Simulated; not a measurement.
**What a change of settings does: CSO**

First run: DFT, PBE, all-electron PAW with datasets made for the crystal, scalar-relativistic.

Command: `dft run input.yaml --threads 1 --pin off --max-ram 3072MiB --backend cpu --events-out ev --progress --plain --runs-dir out` It took 44 s on 1 thread of AMD EPYC 7R43 64-Core Processor (Zen 3), with other jobs on the host, peak memory 1.2 GiB.

```yaml
crystal:
  lattice:
    - [3.2939890256, 1.9017854506, 2.0235195782]
    - [-3.2939890256, 1.9017854506, 2.0235195782]
    - [0.0, -3.8035709013, 2.0235195782]
  atoms:
    - { symbol: C, position: [0.797703, 0.797703, 0.797703] }
    - { symbol: S, position: [0.541004, 0.541004, 0.541004] }
    - { symbol: O, position: [0.991493, 0.991493, 0.991493] }
kpoints:
  mp_grid: { grid: [7, 7, 7] }
scf:
  occupations: { method: fermi_dirac, width: 0.03 }
hamiltonian:
  xc: pbe
  pseudopotentials: { kind: all_electron, datasets: crystal }
output:
  forces: true
  stress: true
  eigenvalues: true
  efg: { contact_densities: true }
```

The base volume is that of a database entry, so it needn't be at zero pressure; the structure needn't be the stable phase, at rest or compressed.

This run: the series' base cell.

It converges in 10 SCF iterations at a pressure of 0.03 GPa, largest force 0.932 eV/Å.

A second input differs as follows:

```diff
   occupations: { method: fermi_dirac, width: 0.03 }
+  max_iter: 75
 hamiltonian:
   efg: { contact_densities: true }
+accuracy: 2.5
```

**Question.** What is wrong with it, and what does the program do?

**Answer.** The change was made to test a value of the wrong type. The run is refused before any iteration. The log ends:
```
Error: YAML parse error: error: line 23 column 1: unknown variant `2.5`, expected one of low, medium, high
  --> <input>:23:1
   |
21 |   eigenvalues: true
22 |   efg: { contact_densities: true }
23 | accuracy: 2.5
   | ^ unknown variant `2.5`, expected one of low, medium, high
```
